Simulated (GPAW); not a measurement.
Runs of GPAW 26.7.0 on Ti. It takes space group P6_3/mmc (No. 194, hexagonal). The conventional cell has a = 2.950 Å, b = 2.950 Å, c = 4.680 Å, α = 90.00°, β = 90.00°, γ = 120.00°. Ti (site symmetry -6m2) is surrounded by 12 Ti at 2.89 to 2.95 Å. 

```tsv
task	level	potentials or basis	cell	eigensolver	band path	band points	optimizer	fmax	gap on the mesh (eV)	pressure (GPa)	relaxed volume (Å³/atom)
band structure	OLYP	PAW data sets generated in the run's folder for this functional, pw	as given	davidson	GMKGALHA,LM,KH	100	-	-	-	(a)	-
relaxation of cell and atoms	PBE+D3(BJ)	GPAW PAW data sets (gpaw-data 1.2.1), pw	relaxed	-	-	-	LBFGS	0.02 eV/Å	none	-0.1	16.47
band structure	PBE	PAW data sets generated in the run's folder for this functional, pw	as given	-	GMKGALHA,LM,KH	80	-	-	-	-2.0	-
relaxation of cell and atoms	LDA	the program's PAW data sets (release 1.2.1) made for this functional, pw	relaxed	-	-	-	BFGS	0.05 eV/Å	none	0.0	16.07
band structure	TASK	GPAW PAW data sets (gpaw-data 1.2.1), pw	as given	-	GMKGALHA,LM,KH	60	-	-	-	3.8	-
relaxation of cell and atoms	revPBE+D3(BJ)	the program's PAW data sets (release 1.2.1) made for this functional, pw	relaxed to 5 GPa	-	-	-	BFGS	0.01 eV/Å	none	5.0	-
band structure	r4SCAN	GPAW PAW data sets (gpaw-data 1.2.1), pw	as given	-	GMKGALHA,LM,KH	80	-	-	-	(b)	-
```

Alike in all rows: no spin polarisation; k mesh 7 × 7 × 4; cutoff (eV) 600; smearing fermi-dirac 0.05 eV.

Q: Estimate the missing entries.

A: (a) -1.5; (b) -2.7.

Caveats: the real-space grid changes only in steps as the cell moves (some runs); pairwise dispersion overbinds metals, which lowers pressure and volume (some runs); the PAW data sets were made with another functional, which shifts forces and pressure a little (some runs).

A gap of «none» marks a metal or a gap under the smearing width.

Wall time of the runs with 2 atoms in the input: PBE band structure, 30 s; OLYP band structure, 35 s; LDA cell relaxation, 44 s; PBE+D3(BJ) cell relaxation, 50 s; revPBE+D3(BJ) cell relaxation, 54 s; TASK band structure, 74 s; r4SCAN band structure, 93 s. They ran on one thread of Intel Xeon Platinum 8488C (Sapphire Rapids). Each time covers all that its run computed. The hosts were shared with other jobs.
